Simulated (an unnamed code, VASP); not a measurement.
# Cross-check of MgO between VASP and the unnamed code

Wanted: the spread between two codes on one cell, functional and k mesh. The cell is taken from a series of VASP runs on this material, whose earlier steps may have relaxed, scaled or displaced it; both programs get it as it stands.

Main program and level: unnamed code; plane waves, with VASP 6.6.1 beside it; band structure at r2SCAN, band structure at LDA and single point at LDA.

## 1. The structure

It takes space group Fm-3m (No. 225, cubic). The conventional cell has a = 4.213 Å, b = 4.213 Å, c = 4.213 Å, α = 90.00°, β = 90.00°, γ = 90.00°. Nearest to Mg lie 6 O at 2.11 Å. Nearest to O lie 6 Mg at 2.11 Å. Farther neighbours and most contacts between anions are not listed.

## 2. The unnamed code: band structure, r2SCAN

The unnamed code runs on its default PAW (the set named soft_2) files.

Levels along a path test the potential and the projectors away from the mesh points.

Contents of input.yaml:

```yaml
crystal:
  lattice:
    - [0.0, 2.1064, 2.1064]
    - [2.1064, 0.0, 2.1064]
    - [2.1064, 2.1064, 0.0]
  atoms:
    - { symbol: Mg, position: [0.0, 0.0, 0.0] }
    - { symbol: O, position: [0.5, 0.5, 0.5] }
hamiltonian:
  xc: r2scan
  pseudopotentials: { kind: paw }
kpoints:
  mp_grid: { grid: [8, 8, 8] }
  band_path:
    path:
      - [0.0, 0.0, 0.0]
      - [0.16667, 0.0, 0.16667]
      - [0.33333, 0.0, 0.33333]
      - [0.5, 0.0, 0.5]
      - [0.5, 0.08333, 0.58333]
      - [0.5, 0.19444, 0.69444]
      - [0.5, 0.25, 0.75]
      - [0.45833, 0.29167, 0.75]
      - [0.40278, 0.34722, 0.75]
      - [0.375, 0.375, 0.75]
      - [0.20833, 0.20833, 0.41667]
      - [0.08333, 0.08333, 0.16667]
      - [0.0, 0.0, 0.0]
      - [0.22222, 0.22222, 0.22222]
      - [0.38889, 0.38889, 0.38889]
      - [0.51389, 0.47222, 0.51389]
      - [0.55556, 0.38889, 0.55556]
      - [0.61111, 0.27778, 0.61111]
      - [0.61111, 0.25, 0.63889]
      - [0.56944, 0.25, 0.68056]
      - [0.51389, 0.25, 0.73611]
      - [0.5, 0.27778, 0.72222]
      - [0.5, 0.38889, 0.61111]
      - [0.5, 0.47222, 0.52778]
      - [0.48611, 0.48611, 0.52778]
      - [0.43056, 0.43056, 0.63889]
      - [0.38889, 0.38889, 0.72222]
      - [0.59722, 0.19444, 0.59722]
      - [0.55556, 0.11111, 0.55556]
      - [0.5, 0.0, 0.5]
    npoints: 1
scf:
  occupations: { method: gaussian, width: 0.03 }
  n_extra_bands: 7
output:
  forces: true
  stress: true
  eigenvalues: true
```

Command:

```bash
> dft run input.yaml --threads 2 --pin off --max-ram 4608MiB --backend cpu --events-out ev --progress --plain --runs-dir out
```

Numbers of over 12 decimals in the logs are rounded to 6 here.

Output:

```text
scf.n_extra_bands = 7 over 8 filled bands (N_el = 16.0): the run solves 15 bands
Engine: dft, aarch64-unknown-linux-gnu
Pseudopotentials: kind: paw
Pseudopotential: Mg, paw, valence charge 10, recommended cutoff 500 eV (meta_gga), Mg.paw
Pseudopotential: O, paw, valence charge 6, recommended cutoff 500 eV (meta_gga), O.paw
Functional definition: r2SCAN
  parameter k0 = 0.174
  parameter k1 = 0.065
  parameter a1 = 4.9479
  exchange = r2scan_x(k0 = k0, k1 = k1, a1 = a1)
  correlation = r2scan_c
Crystal: 2 atoms, lattice volume = 18.692 Å³
Basis set: ecut = 500 eV, 459 PW (Γ), exchange–correlation on 96×96×96 points (64 copies of the dense FFT grid, shifted against one another)
Bands: 15, of which v1, the nominal top of the filled ones, is band 8 counted from 1 (7 counted from 0)
Symmetry: 48 space group operations
Space group: Fm-3m (ITA 225), of the structure as read, at distance tolerance 2.7e-5 Å
k-points: 29 of 512
Non-local potential: Mg, projectors of the file, l = 0: 3, l = 1: 2, l = 2: 1
Non-local potential: O, projectors of the file, l = 0: 2, l = 1: 2, l = 2: 1
PAW form: soft (Blöchl's): semilocal exchange-correlation on the pseudo side does not see the compensation charge
PAW frozen core: Mg, regenerated for the run's functional (the file was generated under x = pbe(κ = 0.804, μ = 0.219515), c = pbe(β = 0.066725))
PAW frozen core: O, regenerated for the run's functional (the file was generated under x = pbe(κ = 0.804, μ = 0.219515), c = pbe(β = 0.066725))
PAW one-centre angular grid: Mg, 302 points (default); XC on 224 Gauss nodes
PAW one-centre angular grid: O, 302 points (default); XC on 160 Gauss nodes
Initial density: superposition of atomic densities (neutral atoms: chi_scale 0, normalization atom), corrected by the library's trained network
Initial wavefunctions: pseudopotential atomic-orbital guess
Functional: x = r2scan, c = r2scan; τ floored in thin density (d = 2e-4 eV/Å³)
SCF iter   1: F=—  HF=-2498.251026 eV  |F-HF|=—  |Δ(HF+E_count)|=         —  Δρ=9.90e-3  dr2=1.08e-2  dr2_τ=7.08e-2  ethr=1.77e-3  ⟨swp⟩=5.9  Hψ=2401  notcnv=0  defer=4
preconditioner: auto → none  [insulator: Δε(μ)=5.545 eV  Ē_g=24.262 eV  σ=0.030 eV  W_gap=1.00  n_scr=8 (ndim 8)  ℏωp=24.3 eV  f_vac=0.000  D(μ)=0.00/eV (n_scr^D=0)  ε∞_Penn≈2.0]
SCF iter   2: F=—  HF=-2498.334590 eV  |F-HF|=—  |Δ(HF+E_count)|=   8.36e-2  Δρ=4.80e-3  dr2=1.61e-3  dr2_τ=2.63e-4  ethr=6.75e-5  ⟨swp⟩=2.9  Hψ=1095  notcnv=0  defer=58
SCF iter   3: F=—  HF=-2498.334658 eV  |F-HF|=—  |Δ(HF+E_count)|=   6.72e-5  Δρ=1.02e-3  dr2=1.26e-4  dr2_τ=1.87e-5  ethr=1.00e-5  ⟨swp⟩=2.9  Hψ=631  notcnv=0  defer=58
SCF iter   4: F=—  HF=-2498.334649 eV  |F-HF|=—  |Δ(HF+E_count)|=   9.03e-6  Δρ=3.86e-4  dr2=1.88e-5  dr2_τ=2.64e-6  ethr=7.85e-7  ⟨swp⟩=2.1  Hψ=452  notcnv=0  defer=58
SCF iter   5: F=—  HF=-2498.334646 eV  |F-HF|=—  |Δ(HF+E_count)|=   2.38e-6  Δρ=2.95e-5  dr2=6.13e-8  dr2_τ=2.32e-8  ethr=1.17e-7  ⟨swp⟩=2.0  Hψ=470  notcnv=0  defer=58
SCF iter   6: F=-2498.334646 eV  HF=-2498.334646 eV  |F-HF|=2.27e-10  |Δ(HF+E_count)|=   1.14e-7  Δρ=9.02e-6  dr2=3.17e-9  dr2_τ=1.11e-9  ethr=3.83e-10  ⟨swp⟩=6.8  Hψ=1830  notcnv=0
SCF 1 converged in 6 iterations: F = -2498.334646 eV  dr2 = 3.17e-9
  greatest PAW one-centre occupation: 1.000 electrons in one spin orbital (limit 2), on the Mg atom at site 0 (counted from 0), in its partial waves of l = 0
NSCF: frozen V_eff on 30 k-points
SCF converged after 6 iterations
Free energy (F): -2498.334646 eV
Harris-Foulkes:  -2498.334646 eV  (|F-HF|=2.27e-10)
Internal energy: -2498.334646 eV  (E = F + TS)
E sigma→0 (E₀):  -2498.334646 eV
Fermi energy:    10.523828 eV
--- Per-component energies (eV) ---
  E_band       = -312.487593
  E_kinetic    = 256.568111
  E_local      = -1605.334243  (includes V_loc(G=0)·N_el)
  E_nonlocal   = 142.527001
  E_hartree    = 556.332481
  E_xc         = -103.234876
  E_vxc        = -148.995531  (∫ρ·V_xc dr)
  E_paw        = -455.995217  (= ΣΔE_a)
  E_vpaw       = -79.558500  (= ΣTr[D̂ρ^β])
  E_aug_tail   = 0.001066  (compensation charges beyond the density's cutoff)
  E_vtau       = 9.640490  (kinetic-family band-sum trace: ∫τ·v_τ [+ j·A + Jᵃ·Aᵃ] dr)
  E_ewald      = -1289.140820
  E_core_change = -0.058149  (= ΣΔE_core)
  E_smearing   = -0.000000  (= −TS)
  E_closure    = 0.000000  (closes the sum)
  Σ components = -2498.334646   (vs F -2498.334646, Δ=0.00e0)
--- Forces (eV/Å), atoms counted from 1 ---
  atom   1  Mg    -0.00000000     0.00000000    -0.00000000
  atom   2  O      0.00000000    -0.00000000     0.00000000
  max |Σ_I F_I| component: 1.82e-29 eV/Å
--- Stress (GPa, compression-positive) ---
       -0.980012       0.000000      -0.000000
        0.000000      -0.980012      -0.000000
       -0.000000      -0.000000      -0.980012
  P = ⅓ Tr σ = -0.9800 GPa (-9.800 kbar)
--- Band table (eV; the first three rows and the last of 29) ---
  k-point 0: bands = [... 4 lower, -10.4884, 7.7119, 7.7119, 7.7119, 13.3356, 24.5334, 24.5334, 24.5334, ... 3 higher]
  k-point 1: bands = [... 4 lower, -10.3223, 6.7891, 7.6061, 7.6061, 14.2338, 22.8705, 24.9126, 24.9126, ... 3 higher]
  k-point 2: bands = [... 4 lower, -9.8943, 5.0840, 7.3617, 7.3617, 15.7130, 21.3484, 25.4732, 25.4732, ... 3 higher]
  k-point 28: bands = [... 4 lower, -8.9300, 4.7685, 4.7685, 5.9420, 20.4114, 20.4114, 21.1095, 24.3981, ... 3 higher]
```

The job ended after 2.2 s (2 threads of Arm Neoverse N1, shared host; peak memory 0.3 GiB; 3.8 s of CPU time).

## 3. VASP: band structure, r2SCAN

The same cell, functional, mesh and smearing now go to VASP, with its own data sets and cutoff.

Lines of VASP's logs that name or quote its potential files are left out.

Contents of INCAR:

```
SYSTEM = MgO
PREC = Accurate
ENCUT = 460
EDIFF = 1E-06
NELM = 100
ISMEAR = 0
SIGMA = 0.03
LREAL = .FALSE.
ALGO = Normal
METAGGA = R2SCAN
LASPH = .TRUE.
NBANDS = 16
LORBIT = 11
LWAVE = .FALSE.
LCHARG = .FALSE.
KPAR = 4
```

Contents of POSCAR:

```
MgO
1.0
    0.0000000000      2.1064000000      2.1064000000
    2.1064000000      0.0000000000      2.1064000000
    2.1064000000      2.1064000000      0.0000000000
Mg O
1 1
Direct
    0.0000000000      0.0000000000      0.0000000000
    0.5000000000      0.5000000000      0.5000000000
```

Contents of KPOINTS:

```
Automatic mesh
0
Gamma
8 8 8
0 0 0
```

Contents of KPOINTS_OPT:

```
Line mode
10
Line-mode
Reciprocal
  0.00000000   0.00000000   0.00000000 GAMMA
  0.50000000   0.00000000   0.50000000 X

  0.50000000   0.00000000   0.50000000 X
  0.50000000   0.25000000   0.75000000 W

  0.50000000   0.25000000   0.75000000 W
  0.37500000   0.37500000   0.75000000 K

  0.37500000   0.37500000   0.75000000 K
  0.00000000   0.00000000   0.00000000 GAMMA

  0.00000000   0.00000000   0.00000000 GAMMA
  0.50000000   0.50000000   0.50000000 L

  0.50000000   0.50000000   0.50000000 L
  0.62500000   0.25000000   0.62500000 U

  0.62500000   0.25000000   0.62500000 U
  0.50000000   0.25000000   0.75000000 W

  0.50000000   0.25000000   0.75000000 W
  0.50000000   0.50000000   0.50000000 L

  0.50000000   0.50000000   0.50000000 L
  0.37500000   0.37500000   0.75000000 K

  0.62500000   0.25000000   0.62500000 U
  0.50000000   0.00000000   0.50000000 X
```

Potentials, in the order of the species: Mg and O (PBE family, release 64).

Command:

```bash
> mpirun -np 4 vasp_std
```

Output:

```text
[banner, memory and clock lines left out]
running    4 mpi-ranks, on    1 nodes
 distrk:  each k-point on    1 cores,    4 groups
 distr:  one band on    1 cores,    1 groups

 POSCAR found type information on POSCAR MgO
 POSCAR found :  2 types and       2 ions
|                                                                             |
|               ----> ADVICE to this user running VASP <----                  |
|                                                                             |
|     You enforced a specific xc type in the INCAR file but a different       |
|     [... a line on the potential file left out ...]
|     I HOPE YOU KNOW WHAT YOU ARE DOING!                                     |
|                                                                             |

 LDA part: xc-table for (None), standard interpolation
 POSCAR, INCAR and KPOINTS ok, starting setup
 FFT: planning ... GRIDC
 FFT: planning ... GRID_SOFT
 FFT: planning ... GRID
 WAVECAR not read
 entering main loop
       N       E                     dE             d eps       ncg     rms          rms(c)
DAV:   1     0.931905087446E+01    0.93191E+01   -0.41447E+03  1048   0.410E+02
DAV:   2    -0.192926335240E+02   -0.28612E+02   -0.27534E+02  1280   0.115E+02
DAV:   3    -0.198471597019E+02   -0.55453E+00   -0.55430E+00  1088   0.126E+01
DAV:   4    -0.198483287231E+02   -0.11690E-02   -0.11690E-02  1208   0.680E-01
DAV:   5    -0.198483324901E+02   -0.37670E-05   -0.37670E-05  1120   0.359E-02    0.680E+00
DAV:   6    -0.160822576946E+02    0.37661E+01   -0.44496E+00  1080   0.868E+00    0.189E+00
DAV:   7    -0.161567805104E+02   -0.74523E-01   -0.22540E-01   984   0.280E+00    0.149E+00
DAV:   8    -0.161721144871E+02   -0.15334E-01   -0.98622E-02  1064   0.194E+00    0.825E-01
DAV:   9    -0.161641790353E+02    0.79355E-02   -0.23774E-02  1000   0.750E-01    0.178E-01
DAV:  10    -0.161639057122E+02    0.27332E-03   -0.10866E-03  1128   0.199E-01    0.203E-02
DAV:  11    -0.161639233119E+02   -0.17600E-04   -0.92401E-05  1080   0.448E-02    0.983E-03
DAV:  12    -0.161639275639E+02   -0.42521E-05   -0.30562E-06  1016   0.924E-03    0.645E-03
DAV:  13    -0.161639268133E+02    0.75067E-06   -0.10417E-06   544   0.564E-03
   1 F= -.16163927E+02 E0= -.16163927E+02  d E =-.114854E-49
 Start KPOINTS_OPT (optional k-point list driver)
k-point batch [1-29\100]
       N       E                     dE             ncg
DAV:   1     0.602629601229E+02   -0.89452E+04     1064
DAV:   2    -0.683882328764E+03   -0.74415E+03     1248
DAV:   3    -0.696109622398E+03   -0.12227E+02     1248
DAV:   4    -0.696138154199E+03   -0.28532E-01     1200
DAV:   5    -0.696138256792E+03   -0.10259E-03     1184
DAV:   6    -0.696138257227E+03   -0.43461E-06     1088
[...]
k-point batch [88-100\100]
       N       E                     dE             ncg
DAV:   1     0.550349371074E+04   -0.48909E+04      480
DAV:   2     0.517701545354E+04   -0.32648E+03      592
DAV:   3     0.517220967605E+04   -0.48058E+01      552
DAV:   4     0.517219914791E+04   -0.10528E-01      520
DAV:   5     0.517219911089E+04   -0.37017E-04      544
DAV:   6     0.517219911074E+04   -0.14923E-06      512
```

From OUTCAR (step 3):

```text
ion  position               nearest neighbor table
   1  0.000  0.000  0.000-   2 2.11   2 2.11   2 2.11   2 2.11   2 2.11   2 2.11
   2  0.500  0.500  0.500-   1 2.11   1 2.11   1 2.11   1 2.11   1 2.11   1 2.11

  LATTYP: Found a face centered cubic cell.
 ALAT       =     4.2128000000

 Subroutine GETGRP returns: Found 48 space group operations
 (whereof 48 operations were pure point group operations)

The static configuration has the point symmetry O_h .

 Found     29 irreducible k-points:

   k-points           NKPTS =     29   k-points in BZ     NKDIM =     29   number of bands    NBANDS=     16

   dimension x,y,z NGX =    24 NGY =   24 NGZ =   24
   dimension x,y,z NGXF=    48 NGYF=   48 NGZF=   48

   ENCUT  =  460.0 eV  33.81 Ry    5.81 a.u.   5.21  5.21  5.21*2*pi/ulx,y,z

   NELECT =       8.0000    total number of electrons

 k-points in reciprocal lattice and weights: Automatic mesh
   0.00000000  0.00000000  0.00000000       0.002
   0.12500000  0.00000000  0.00000000       0.016
   0.25000000  0.00000000  0.00000000       0.016
   0.37500000  0.00000000  0.00000000       0.016
   0.50000000  0.00000000  0.00000000       0.008
   0.12500000  0.12500000  0.00000000       0.012
   0.25000000  0.12500000  0.00000000       0.047
   0.37500000  0.12500000  0.00000000       0.047
   0.50000000  0.12500000  0.00000000       0.047
[...]
-0.37500000  0.50000000  0.12500000       0.023
  -0.25000000  0.50000000  0.25000000       0.012

 average (electrostatic) potential at core
       1 -38.3046       2 -73.2944

 E-fermi :   3.0798

 k-point     1 :       0.0000    0.0000    0.0000
  band No.  band energies     occupation
      1     -15.4227      2.00000
      2       2.7712      2.00000
      3       2.7712      2.00000
      4       2.7712      2.00000
      5       8.3718      0.00000
      6      19.6030      0.00000
      7      19.6030      0.00000
      8      19.6030      0.00000
      9      23.7453      0.00000
    ...

 k-point     2 :       0.1250    0.0000    0.0000
  band No.  band energies     occupation
      1     -15.2629      2.00000
      2       1.8451      2.00000
      3       2.6655      2.00000
      4       2.6655      2.00000
      5       9.2728      0.00000
      6      17.9311      0.00000
      7      19.9810      0.00000
      8      19.9810      0.00000
      9      24.5528      0.00000
    ...

 k-point     3 :       0.2500    0.0000    0.0000
  band No.  band energies     occupation
      1     -14.8487      2.00000
      2       0.1365      2.00000
      3       2.4213      2.00000
      4       2.4213      2.00000
      5      10.7521      0.00000
      6      16.4027      0.00000
      7      20.5161      0.00000
      8      20.5161      0.00000
      9      24.1682      0.00000
    ...

  Total       -0.3274911     -0.3274911     -0.3274911     -0.0000000      0.0000000      0.0000000
  in kB      -28.0709802    -28.0709802    -28.0709802     -0.0000000      0.0000000      0.0000000
  external PRESSURE =     -28.0709802 kB  Pullay stress =       0.0000000 kB

  energy-cutoff  :      460.00
  volume of cell :       18.69
      direct lattice vectors                 reciprocal lattice vectors
     0.000000000  2.106400000  2.106400000    -0.237371819  0.237371819  0.237371819
     2.106400000  0.000000000  2.106400000     0.237371819 -0.237371819  0.237371819
     2.106400000  2.106400000  0.000000000     0.237371819  0.237371819 -0.237371819

 POSITION                                       TOTAL-FORCE (eV/Angst)
 -----------------------------------------------------------------------------------
      0.00000      0.00000      0.00000         0.000000      0.000000      0.000000
      2.10640      2.10640      2.10640         0.000000      0.000000      0.000000
 -----------------------------------------------------------------------------------
    total drift:                               -0.000000     -0.000000      0.000000

  FREE ENERGIE OF THE ION-ELECTRON SYSTEM (eV)
  ---------------------------------------------------
  free  energy   TOTEN  =       -16.1639268133 eV

  energy  without entropy=      -16.1639268133  energy(sigma->0) =      -16.16392681

 total charge
# of ion       s       p       d       tot
------------------------------------------
    1        0.140   0.174   0.073   0.387
    2        1.553   3.589   0.000   5.142
--------------------------------------------------
tot          1.693   3.763   0.073   5.529

[... 3 further parts left out ...]
```

The run ends at a pressure of -2.81 GPa.

## 4. Side by side

Known differences besides the potentials themselves: VASP keeps PBE cores, the unnamed code makes them for the functional; the data sets hold 16 valence electrons in the unnamed code (default PAW (the set named soft_2) files) and 8 in VASP; the cutoff is 500 eV in the unnamed code and 460 eV in VASP. Total energies have different zeros and are not compared.

Both answers:

| quantity | unnamed code | VASP | difference |
| --- | --- | --- | --- |
| pressure (GPa) | -0.98 | -2.81 | +1.83 |
| pressure without the unnamed code's Pulay correction (GPa) | -1.06 | -2.81 | +1.75 |
| gap over the path points (eV) | 5.624 | 5.601 | +0.023 |

Levels at points of the path, from each program's valence-band top (eV; 3 filled, then empty):

| k (reciprocal lattice) | unnamed code | VASP |
| --- | --- | --- |
| 0.000 0.000 0.000 | 0.00 0.00 0.00 5.62 16.82 | 0.00 0.00 0.00 5.60 16.83 |
| 0.167 0.000 0.167 | -1.55 -0.39 -0.39 7.53 13.71 | -1.55 -0.39 -0.39 7.51 13.71 |
| 0.333 0.000 0.333 | -3.42 -1.07 -1.07 10.32 10.97 | -3.44 -1.07 -1.07 10.29 10.97 |
| 0.500 0.000 0.500 | -4.07 -1.36 -1.36 10.04 11.12 | -4.10 -1.37 -1.37 10.03 11.05 |
| 0.500 0.083 0.583 | -3.94 -1.62 -1.47 10.47 11.54 | -3.96 -1.63 -1.48 10.46 11.48 |
| 0.500 0.194 0.694 | -3.36 -2.47 -1.72 11.93 12.98 | -3.39 -2.49 -1.73 11.92 12.93 |
| 0.500 0.250 0.750 | -2.94 -2.94 -1.77 12.70 12.70 | -2.96 -2.96 -1.77 12.70 12.70 |
| 0.458 0.292 0.750 | -3.23 -2.72 -1.62 12.03 13.20 | -3.26 -2.73 -1.63 12.02 13.19 |
| 0.403 0.347 0.750 | -3.45 -2.69 -1.23 11.20 13.00 | -3.48 -2.70 -1.24 11.18 12.95 |
| 0.375 0.375 0.750 | -3.48 -2.70 -1.16 11.07 12.97 | -3.50 -2.71 -1.17 11.05 12.92 |

Among the levels compared at these points, filled levels agree within 29 meV and empty ones within 62 meV. The unnamed code's pressure holds a Pulay correction of 0.08 GPa; VASP's holds none.

## 5. What the set-up changes

Further runs change the set-up of one program: the unnamed code's method, potentials or start, or VASP's data sets, cutoff or form of LDA. The table gives the unnamed code less VASP for each quantity, since a change that brings one quantity closer may part another.

| run | pressure (GPa) | gap over the path points (eV) | pressure without the unnamed code's Pulay correction (GPa) |
| --- | --- | --- | --- |
| as above | 1.8 | 0.023 | 1.7 |
| cores kept as stored | 1.8 | 0.025 | 1.7 |
| unnamed code's all-electron LAPW method | 1.8 | 0.024 |  |
| unnamed code's larger PAW set (cutoff 900 eV) | 1.8 | 0.021 | 1.7 |
| norm-conserving potentials (cutoff 1290 eV) | 1.9 | 0.020 |  |

Wall times of the further runs, in the table's order: the unnamed code 2.2 s, the unnamed code 8.4 s, the unnamed code 4.2 s and the unnamed code 6.5 s, on 2 threads of Arm Neoverse N1, shared host.

(Part 1 of 2 ends here.)

[Lines on the potential files, build, host, timing and source positions are cut from VASP's logs without a mark.]

[Logs are printed without paths, hosts, clocks, repeated set-up lines and the standing remarks that a program may print on its own settings, such as how far it seeks lower states.]

[Hosts, paths, dates, database ids (printed as entryN), source tags and the programs' standing remarks are cut or masked in the printed files.]
